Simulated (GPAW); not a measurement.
AlN:

```
Al N
1.0
     3.11300    0.00000    0.00000
    -1.55650    2.69594    0.00000
     0.00000    0.00000    4.98100
Al N
2 2
Direct
  0.66667 0.33333 0.50000
  0.33333 0.66667 0.00000
  0.66667 0.33333 0.88000
  0.33333 0.66667 0.38000
```

| Property | Result |
| --- | --- |
| Program | GPAW 26.7.0 |
| Task | relaxation of cell and atoms |
| Functional | PBE |
| Potentials or basis | GPAW PAW data sets (gpaw-data 1.2.1) |
| Cutoff | 800 eV |
| Basis | pw |
| k mesh | 7 × 7 × 4 |
| Occupations | fermi-dirac, width 0.05 eV |
| Spin | no spin polarisation |

At the start: pressure 4.6 GPa; volume 10.45 Å³/atom.

**Question.** Where does the relaxation end?

**Answer.** Over 6 steps the energy falls by 4.6 meV/atom and the volume is 10.69 Å³/atom (+2.3 %); space group P6_3mc (No. 186, to 0.05 Å).

Step by step:
| step | energy change (eV) | largest force (eV/Å) | pressure (GPa) | volume (Å³) |
| --- | --- | --- | --- | --- |
| 1 | 0.0000 | 0.1335 | 4.62 | 41.80 |
| 2 | -0.0050 | 0.0750 | 3.91 | 41.94 |
| 3 | -0.0164 | 0.0852 | 1.05 | 42.52 |
| 4 | -0.0175 | 0.0742 | 0.49 | 42.64 |
| 5 | -0.0185 | 0.0247 | -0.06 | 42.76 |
| 6 | -0.0185 | 0.0053 | -0.04 | 42.76 |

Final structure:
```
Al N
1.0
     3.13548    0.00000    0.00000
    -1.56774    2.71540    0.00000
     0.00000    0.00000    5.02226
Al N
2 2
Direct
  0.66667 0.33333 0.49914
  0.33333 0.66667 0.99914
  0.66667 0.33333 0.88088
  0.33333 0.66667 0.38087
```

Caveat: the real-space grid changes only in steps as the cell moves.

Run time: the PBE cell relaxation behind this (4 atoms in its input) took 2.1 min on one thread of Arm Neoverse V1. The host was shared with other jobs.
